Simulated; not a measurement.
**Sensitivity of the gradients in BaF2 with Ca replacing Ba to the input**

This input was run with an electronic-structure code:

```yaml
crystal:
  lattice:
    - [0.0, 4.05260891, 7.97851119]
    - [6.71352662, 0.0, 7.97851119]
    - [6.71352662, 4.05260891, 0.0]
  atoms:
    - { symbol: Ca, position: [0.308814815, 0.807975775, 0.441185185] }
    - { symbol: Ba, position: [0.808814815, 0.307975775, 0.941185185] }
    - { symbol: Ba, position: [0.307975775, 0.308814815, 0.942024225] }
    - { symbol: Ba, position: [0.807975775, 0.808814815, 0.442024225] }
    - { symbol: Ba, position: [0.191185185, 0.692024225, 0.058814815] }
    - { symbol: Ba, position: [0.691185185, 0.192024225, 0.558814815] }
    - { symbol: Ba, position: [0.192024225, 0.191185185, 0.557975775] }
    - { symbol: Ba, position: [0.692024225, 0.691185185, 0.057975775] }
    - { symbol: F, position: [0.274588905, 0.054997165, 0.975411095] }
    - { symbol: F, position: [0.774588905, 0.554997165, 0.475411095] }
    - { symbol: F, position: [0.088493765, 0.480814035, 0.161506235] }
    - { symbol: F, position: [0.588493765, 0.980814035, 0.661506235] }
    - { symbol: F, position: [0.225411095, 0.445002835, 0.524588905] }
    - { symbol: F, position: [0.725411095, 0.945002835, 0.024588905] }
    - { symbol: F, position: [0.411506235, 0.019185965, 0.338493765] }
    - { symbol: F, position: [0.911506235, 0.519185965, 0.838493765] }
    - { symbol: F, position: [0.554997165, 0.274588905, 0.195002835] }
    - { symbol: F, position: [0.054997165, 0.774588905, 0.695002835] }
    - { symbol: F, position: [0.980814035, 0.088493765, 0.769185965] }
    - { symbol: F, position: [0.480814035, 0.588493765, 0.269185965] }
    - { symbol: F, position: [0.519185965, 0.411506235, 0.730814035] }
    - { symbol: F, position: [0.019185965, 0.911506235, 0.230814035] }
    - { symbol: F, position: [0.945002835, 0.225411095, 0.304997165] }
    - { symbol: F, position: [0.445002835, 0.725411095, 0.804997165] }
kpoints:
  mp_grid: { grid: [3, 3, 3] }
scf:
  occupations: { method: fermi_dirac, width: 0.01 }
hamiltonian:
  xc: pbesol
  pseudopotentials: { kind: paw }
output:
  forces: true
  stress: true
  populations: true
  efg:
    quadrupole_moments_barn: { Ca: -0.0408, Ba: 0.236 }
    contact_densities: true
  write_density: true
  write_potential: true
  elf: true
  volumetric_format: npy
basis:
  xc_grid: 2
```

It converged. Of its output the block on the nuclei alone is shown, without the SCF iterations, energies, forces and stress (one atom of each set, the first 14 sets):

```
--- PAW observables at the nuclei: V_zz in 10²¹ V/m², potentials from the cell's mean, atoms counted from 1 ---
  atom   1  Ca V_zz =    -1.064289   η = 0.7589   by run symmetry: allowed   C_q = +1.0500 MHz
            electrostatic potential = -2213.282816 V   contact ρ = 41135.989489 e/Å³
  atom   2  Ba V_zz =    -7.006155   η = 0.8628   by run symmetry: allowed   C_q = -39.9803 MHz
            electrostatic potential = -9622.839280 V   contact ρ = 2062630.049412 e/Å³
  atom   3  Ba V_zz =    -7.229871   η = 0.7421   by run symmetry: allowed   C_q = -41.2569 MHz
            electrostatic potential = -9622.821767 V   contact ρ = 2062630.057460 e/Å³
  atom   5  Ba V_zz =    -7.252041   η = 0.7513   by run symmetry: allowed   C_q = -41.3834 MHz
            electrostatic potential = -9622.830141 V   contact ρ = 2062630.075927 e/Å³
  atom   7  Ba V_zz =    -7.219065   η = 0.7209   by run symmetry: allowed   C_q = -41.1953 MHz
            electrostatic potential = -9622.824006 V   contact ρ = 2062630.041711 e/Å³
  atom   8  Ba V_zz =    -7.343062   η = 0.7331   by run symmetry: allowed   C_q = -41.9028 MHz
            electrostatic potential = -9622.818519 V   contact ρ = 2062630.029250 e/Å³
  atom   9  F  V_zz =    -1.458246   η = 0.7379   by run symmetry: allowed
            electrostatic potential = -739.680789 V   contact ρ = 3109.651504 e/Å³
  atom  11  F  V_zz =    +1.111635   η = 0.3225   by run symmetry: allowed
            electrostatic potential = -739.459040 V   contact ρ = 3109.522267 e/Å³
  atom  13  F  V_zz =    -1.177162   η = 0.1287   by run symmetry: allowed
            electrostatic potential = -739.730510 V   contact ρ = 3109.608809 e/Å³
  atom  14  F  V_zz =    -1.087338   η = 0.1423   by run symmetry: allowed
            electrostatic potential = -739.702833 V   contact ρ = 3109.603336 e/Å³
  atom  15  F  V_zz =    +2.298053   η = 0.5021   by run symmetry: allowed
            electrostatic potential = -739.328084 V   contact ρ = 3109.523182 e/Å³
  atom  16  F  V_zz =    +1.120635   η = 0.3469   by run symmetry: allowed
            electrostatic potential = -739.464009 V   contact ρ = 3109.522589 e/Å³
  atom  17  F  V_zz =    -1.111458   η = 0.0562   by run symmetry: allowed
            electrostatic potential = -739.710392 V   contact ρ = 3109.603278 e/Å³
  atom  18  F  V_zz =    +0.524077   η = 0.2870   by run symmetry: allowed
            electrostatic potential = -739.651580 V   contact ρ = 3109.651710 e/Å³
```

(1) Can these gradients be trusted, and how do they compare with a run on standard settings?

Results:

(1) As results of these settings, within the limits told below. Against the standard input the change is `basis.xc_grid`: not typed → 2; `hamiltonian.xc`: pbe → pbesol. A site carries the number of its first atom; V_zz in 10²¹ V/m².

```tsv
site	atom	V_zz standard	η standard	V_zz here	η here
Ca	1	-1.11	0.76	-1.06	0.76
Ba2	2	-7.07	0.87	-7.01	0.86
Ba3	3	-7.30	0.75	-7.23	0.74
Ba5	5	-7.32	0.76	-7.25	0.75
Ba7	7	-7.29	0.73	-7.22	0.72
Ba8	8	-7.41	0.74	-7.34	0.73
F9	9	-1.45	0.79	-1.46	0.74
F13	13	-1.14	0.13	-1.18	0.13
F15	15	2.31	0.49	2.30	0.50
F18	18	0.59	0.24	0.52	0.29
F21	21	2.15	0.22	2.14	0.22
F23	23	2.05	0.74	2.02	0.77
```

The largest change of V_zz is on Ba3, from -7.30 to -7.23. In per cent, |V_zz| changes by -4 on Ca, -1 on Ba, -12 to +3 on F (all sites that start above 0.5). The table leaves out 6 of the 18 sites, with |V_zz| up to 2.19; their tensors move by 0.03 at most along any direction. The statements above cover all sites. Its pressure is -4 GPa, against -1 GPa in the reference run. SCF iterations: 8 and 8.

On the reference run: The defect repeats with the cell of 24 atoms, so it feels its images: sites between two images don't show the values beside a lone defect, and zeros or small values of η there can come from the images' arrangement. Ba and F carry a gradient in the pure host already, so the values there aren't the defect's effect alone. Without spin–orbit coupling (the program notes it for Ba) the gradients can shift by some per cent, and by up to a factor of two, as the program warns. The neighbours have not yet relaxed around the defect (largest force 0.88 eV/Å), so a real crystal will differ.

Timing: of two timed runs behind this (inputs of 24 atoms), the shorter took 2 min of wall time and the longer 2.2 min, on one thread of Arm Neoverse V1. Launch command: `dft run input.yaml --threads 1 --pin off --max-ram 3072MiB --backend cpu --events-out ev --progress --plain --runs-dir out`. The machines were shared, so the times are rough. The program was a development build.
